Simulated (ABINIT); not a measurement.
# TaCo3 (Pm-3m) in ABINIT: equation of state

How stiff is TaCo3 in PBEsol, and what volume does it want? The cell is scaled to several volumes.

Everything below comes from runs of ABINIT 10.8.3 (patched build). Logs are shortened: lines on timing, memory, paths and dates and some standing lists are left out, and cuts for length are marked. The log counts tension as positive stress, the text compression.

### Step 1. The structure

It takes space group Pm-3m (No. 221, cubic). Conventional cell: a = 3.670 Å, b = 3.670 Å, c = 3.670 Å, α = 90.00°, β = 90.00°, γ = 90.00°. Ta (site symmetry m-3m) is surrounded by 12 Co at 2.60 Å. Around Co (site symmetry 4/mmm) lie 4 Ta at 2.60 Å and 8 Co at 2.60 Å.

### Step 2. Equation of state, PBEsol, collinear spin, ferromagnetic start

run.abi reads:

```
ndtset 7
scalecart1 3*0.9795861087
scalecart2 3*0.9864848297
scalecart3 3*0.9932883884
scalecart4 3*1.0000000000
scalecart5 3*1.0066227096
scalecart6 3*1.0131594038
scalecart7 3*1.0196128224

pp_dirpath "./"
pseudos "Ta.GGA_PBE-JTH.xml, Co.GGA_PBE-JTH.xml"

acell 3*1.0
rprim
     6.9352948774     0.0000000000     0.0000000000
     0.0000000000     6.9352948774     0.0000000000
     0.0000000000     0.0000000000     6.9352948774
ntypat 2
znucl 73 27
natom 4
typat 1 2 2 2
xred
     0.0000000000     0.0000000000     0.0000000000
     0.5000000000     0.5000000000     0.0000000000
     0.5000000000     0.0000000000     0.5000000000
     0.0000000000     0.5000000000     0.5000000000

ecut 26.0
pawecutdg 48.0
pawxcdev 0

kptopt 1
ngkpt 7 7 7
nshiftk 1
shiftk 0.0 0.0 0.0

ixc -116133

nband 40
occopt 3
tsmear 0.05 eV

nsppol 2
spinat
     0.0000000000     0.0000000000     0.0000000000
     0.0000000000     0.0000000000     2.0000000000
     0.0000000000     0.0000000000     2.0000000000
     0.0000000000     0.0000000000     2.0000000000

nstep 100
tolvrs 1.0e-9

iomode 3
prtwf 0
prtden 0
prteig 0
prtebands 0
enunit 1
```

Potentials or basis: JTH PAW PBE v2.0.

Launch:

```bash
$ mpirun --bind-to none -np 4 abinit run.abi > log 2>&1
```

run.abo:

```text
.Version 10.8.3 of ABINIT
 DATASET    1 : space group Pm -3 m (#221); Bravais cP (primitive cubic)
================================================================================
 Values of the parameters that define the memory need for DATASET  1.
     intxc =       0    ionmov =       0      iscf =      17    lmnmax =      18
     lnmax =       6     mgfft =      32  mpssoang =       3    mqgrid =    3001
     natom =       4  nloc_mem =       2    nspden =       2   nspinor =       1
    nsppol =       2      nsym =      48    n1xccc =       1    ntypat =       2
    occopt =       3   xclevel =       2
       mpw =        1999          nfft =       32768          nkpt =          20
Pmy_natom=         1
 PAW method is used; the additional fine FFT grid is defined by:
   mgfftf=        45    nfftf =     91125
================================================================================
================================================================================
[... 77 lines left out ...]
================================================================================
 Values of the parameters that define the memory need for DATASET  7.
     intxc =       0    ionmov =       0      iscf =      17    lmnmax =      18
     lnmax =       6     mgfft =      36  mpssoang =       3    mqgrid =    3001
     natom =       4  nloc_mem =       2    nspden =       2   nspinor =       1
    nsppol =       2      nsym =      48    n1xccc =       1    ntypat =       2
    occopt =       3   xclevel =       2
       mpw =        2263          nfft =       46656          nkpt =          20
Pmy_natom=         1
 PAW method is used; the additional fine FFT grid is defined by:
   mgfftf=        48    nfftf =    110592
================================================================================
================================================================================

--------------------------------------------------------------------------------
------------- Echo of variables that govern the present computation ------------
--------------------------------------------------------------------------------
 -outvars: echo values of preprocessed input variables --------
            acell      1.0000000000E+00  1.0000000000E+00  1.0000000000E+00 Bohr
              amu      1.80947900E+02  5.89332000E+01
             ecut      2.60000000E+01 Hartree
           enunit           1
              ixc     -116133
           jdtset        1    2    3    4    5    6    7
         kptrlatt        7    0    0      0    7    0      0    0    7
          kptrlen1     4.75560297E+01
          kptrlen2     4.78909423E+01
          kptrlen3     4.82212351E+01
          kptrlen4     4.85470641E+01
          kptrlen5     4.88685772E+01
          kptrlen6     4.91859146E+01
          kptrlen7     4.94992091E+01
            natom           4
            nband          40
           ndtset           7
            ngfft1         32      32      32
            ngfft2         32      32      32
            ngfft3         32      32      32
            ngfft4         32      32      32
            ngfft5         36      36      36
            ngfft6         36      36      36
            ngfft7         36      36      36
          ngfftdg1         45      45      45
          ngfftdg2         45      45      45
          ngfftdg3         45      45      45
          ngfftdg4         45      45      45
          ngfftdg5         45      45      45
          ngfftdg6         45      45      45
          ngfftdg7         48      48      48
             nkpt          20
           nspden           2
           nsppol           2
            nstep         100
             nsym          48
           ntypat           2
           occopt           3
        pawecutdg      4.80000000E+01 Hartree
         pawxcdev           0
           prtden           0
        prtebands           0
           prteig           0
            prtwf           0
            rprim1     6.7937185216E+00  0.0000000000E+00  0.0000000000E+00
                       0.0000000000E+00  6.7937185216E+00  0.0000000000E+00
                       0.0000000000E+00  0.0000000000E+00  6.7937185216E+00
            rprim2     6.8415631861E+00  0.0000000000E+00  0.0000000000E+00
                       0.0000000000E+00  6.8415631861E+00  0.0000000000E+00
                       0.0000000000E+00  0.0000000000E+00  6.8415631861E+00
            rprim3     6.8887478719E+00  0.0000000000E+00  0.0000000000E+00
                       0.0000000000E+00  6.8887478719E+00  0.0000000000E+00
[... 126 lines left out ...]
         ecut(hartree)=     48.000   => boxcut(ratio)=   2.07663

--- Pseudopotential description ------------------------------------------------
- pspini: atom type   1  psp file is ./Ta.GGA_PBE-JTH.xml
 Pseudopotential format is: paw10
 basis_size (lnmax)=  6 (lmn_size= 18), orbitals=   0   0   1   1   2   2
 Spheres core radius: rc_sph= 2.41973345
 Shapefunction is SIN type: shapef(r)=[sin(pi*r/rshp)/(pi*r/rshp)]**2
 Radius for shape functions =  2.11065461
 Compensation charge density is not taken into account in XC energy/potential

- pspini: atom type   2  psp file is ./Co.GGA_PBE-JTH.xml
 Pseudopotential format is: paw10
 basis_size (lnmax)=  6 (lmn_size= 18), orbitals=   0   0   1   1   2   2
 Spheres core radius: rc_sph= 2.10903434
 Shapefunction is SIN type: shapef(r)=[sin(pi*r/rshp)/(pi*r/rshp)]**2
 Radius for shape functions =  1.60384542
 Compensation charge density is not taken into account in XC energy/potential

   7.82532498E+03                                ecore*ucvol(ha*bohr**3)
--------------------------------------------------------------------------------

================================================================================

--- !BeginCycle
iteration_state: {dtset: 1, }
solver: {iscf: 17, nstep: 100, nline: 4, wfoptalg: 10, }
tolerances: {tolvrs: 1.00E-09, }
...
[... 705 lines left out ...]
     iter   Etot(hartree)      deltaE(h)  residm     nres2   difmagsph maxmagsph
 ETOT  1  -480.48997345842    -4.805E+02 2.952E+01 1.244E+02 3.184E-01 3.184E-01
 ETOT  2  -498.72770438100    -1.824E+01 2.982E-01 4.596E+02 1.626E-01 4.810E-01
 ETOT  3  -498.25210304018     4.756E-01 3.064E-01 2.169E+02 1.104E-01 4.624E-01
 ETOT  4  -498.01728469128     2.348E-01 2.637E-01 2.787E+01 1.270E-01 5.769E-01
 ETOT  5  -498.02102978476    -3.745E-03 1.117E-01 9.398E+00 6.362E-02 6.405E-01
 ETOT  6  -498.02004544491     9.843E-04 1.000E-01 1.874E+00 4.958E-03 6.355E-01
 ETOT  7  -498.01912740907     9.180E-04 3.851E-03 1.408E-01 1.216E-02 6.425E-01
 ETOT  8  -498.01916424669    -3.684E-05 2.264E-03 2.219E-02 3.771E-03 6.387E-01
 ETOT  9  -498.01919256748    -2.832E-05 6.380E-04 2.191E-03 7.292E-03 6.362E-01
 ETOT 10  -498.01920072263    -8.155E-06 7.388E-04 5.455E-03 5.299E-03 6.309E-01
[... 80 further cycles ...]
 ETOT 91  -498.01920853263     4.843E-07 3.469E-07 1.004E-05 1.095E-02 5.816E-01
 ETOT 92  -498.01920861839    -8.576E-08 9.802E-09 1.015E-05 6.671E-04 5.823E-01
 ETOT 93  -498.01920866895    -5.056E-08 4.585E-09 9.071E-06 1.163E-03 5.811E-01
 ETOT 94  -498.01920843205     2.369E-07 7.648E-08 1.674E-05 4.634E-03 5.858E-01
 ETOT 95  -498.01920876496    -3.329E-07 2.137E-07 5.832E-06 7.693E-03 5.781E-01
 ETOT 96  -498.01920879828    -3.332E-08 6.152E-10 7.709E-06 2.298E-04 5.778E-01
 ETOT 97  -498.01920903148    -2.332E-07 3.778E-07 2.617E-06 1.085E-02 5.670E-01
 ETOT 98  -498.01920887931     1.522E-07 2.332E-07 5.413E-06 8.046E-03 5.750E-01
 ETOT 99  -498.01920893608    -5.677E-08 5.652E-09 5.258E-06 1.375E-03 5.737E-01
 ETOT  100  -498.01920902238    -8.629E-08 2.579E-08 4.154E-06 3.300E-03 5.704E-01

 Cartesian components of stress tensor (hartree/bohr^3)
  sigma(1 1)=  4.61809067E-04  sigma(3 2)=  0.00000000E+00
  sigma(2 2)=  4.61809067E-04  sigma(3 1)=  0.00000000E+00
  sigma(3 3)=  4.61809067E-04  sigma(2 1)=  0.00000000E+00

 scprqt:  WARNING -
  nstep=  100 was not enough SCF cycles to converge;
  density residual=  4.154E-06 exceeds tolvrs=  1.000E-09

--- !ResultsGS
iteration_state: {dtset: 4, }
comment   : Summary of ground state results
lattice_vectors:
- [  6.9352949,   0.0000000,   0.0000000, ]
- [  0.0000000,   6.9352949,   0.0000000, ]
- [  0.0000000,   0.0000000,   6.9352949, ]
lattice_lengths: [   6.93529,    6.93529,    6.93529, ]
lattice_angles: [ 90.000,  90.000,  90.000, ] # degrees, (23, 13, 12)
lattice_volume:   3.3357600E+02
convergence: {deltae: -8.629E-08, res2:  4.154E-06, residm:  2.579E-08, diffor: null, }
etotal    :  -4.98019209E+02
entropy   :   0.00000000E+00
fermie    :   3.51248280E-01
cartesian_stress_tensor: # hartree/bohr^3
- [  4.61809067E-04,   0.00000000E+00,   0.00000000E+00, ]
[... 791 lines left out ...]
-Cartesian components of stress tensor (GPa)         [Pressure= -2.3136E+01 GPa]
- sigma(1 1)=  2.31362699E+01  sigma(3 2)=  0.00000000E+00
- sigma(2 2)=  2.31362699E+01  sigma(3 1)=  0.00000000E+00
- sigma(3 3)=  2.31362699E+01  sigma(2 1)=  0.00000000E+00

== END DATASET(S) ==============================================================
================================================================================

 -outvars: echo values of variables after computation  --------
            acell      1.0000000000E+00  1.0000000000E+00  1.0000000000E+00 Bohr
           etotal1    -4.9802521642E+02
           etotal2    -4.9802447405E+02
           etotal3    -4.9802257084E+02
           etotal4    -4.9801920902E+02
           etotal5    -4.9801577665E+02
           etotal6    -4.9801158383E+02
           etotal7    -4.9800668871E+02
            fcart1    -0.0000000000E+00 -0.0000000000E+00 -0.0000000000E+00
                      -0.0000000000E+00 -0.0000000000E+00 -0.0000000000E+00
                      -0.0000000000E+00 -0.0000000000E+00 -0.0000000000E+00
                      -0.0000000000E+00 -0.0000000000E+00 -0.0000000000E+00
            fcart2    -0.0000000000E+00 -0.0000000000E+00 -0.0000000000E+00
                      -0.0000000000E+00 -0.0000000000E+00 -0.0000000000E+00
                      -0.0000000000E+00 -0.0000000000E+00 -0.0000000000E+00
                      -0.0000000000E+00 -0.0000000000E+00 -0.0000000000E+00
            fcart3    -0.0000000000E+00 -0.0000000000E+00 -0.0000000000E+00
                      -0.0000000000E+00 -0.0000000000E+00 -0.0000000000E+00
[... 66 lines left out ...]
                       1.8349999988E+00  1.8349999988E+00  0.0000000000E+00
                       1.8349999988E+00  0.0000000000E+00  1.8349999988E+00
                       0.0000000000E+00  1.8349999988E+00  1.8349999988E+00
           xangst5     0.0000000000E+00  0.0000000000E+00  0.0000000000E+00
                       1.8471526709E+00  1.8471526709E+00  0.0000000000E+00
                       1.8471526709E+00  0.0000000000E+00  1.8471526709E+00
                       0.0000000000E+00  1.8471526709E+00  1.8471526709E+00
           xangst6     0.0000000000E+00  0.0000000000E+00  0.0000000000E+00
                       1.8591475047E+00  1.8591475047E+00  0.0000000000E+00
                       1.8591475047E+00  0.0000000000E+00  1.8591475047E+00
                       0.0000000000E+00  1.8591475047E+00  1.8591475047E+00
           xangst7     0.0000000000E+00  0.0000000000E+00  0.0000000000E+00
                       1.8709895278E+00  1.8709895278E+00  0.0000000000E+00
                       1.8709895278E+00  0.0000000000E+00  1.8709895278E+00
                       0.0000000000E+00  1.8709895278E+00  1.8709895278E+00
             xred      0.0000000000E+00  0.0000000000E+00  0.0000000000E+00
                       5.0000000000E-01  5.0000000000E-01  0.0000000000E+00
                       5.0000000000E-01  0.0000000000E+00  5.0000000000E-01
                       0.0000000000E+00  5.0000000000E-01  5.0000000000E-01
 Calculation completed.
```

Run time: 12 min. Hardware: 4 MPI ranks of Arm Neoverse V2, shared host; peak memory 0.76 GiB.

What came out:

- Equilibrium volume: outside the volumes run

Energy against volume, from the lowest point:
| volume (Å³/atom) | energy (meV/atom) |
| --- | --- |
| 11.616 | 0.00 |
| 11.863 | 5.05 |
| 12.111 | 18.00 |
| 12.358 | 40.87 |
| 12.605 | 64.22 |
| 12.852 | 92.74 |
| 13.099 | 126.04 |

Caveat: the PAW data sets were made with another functional, which shifts forces and pressure a little.
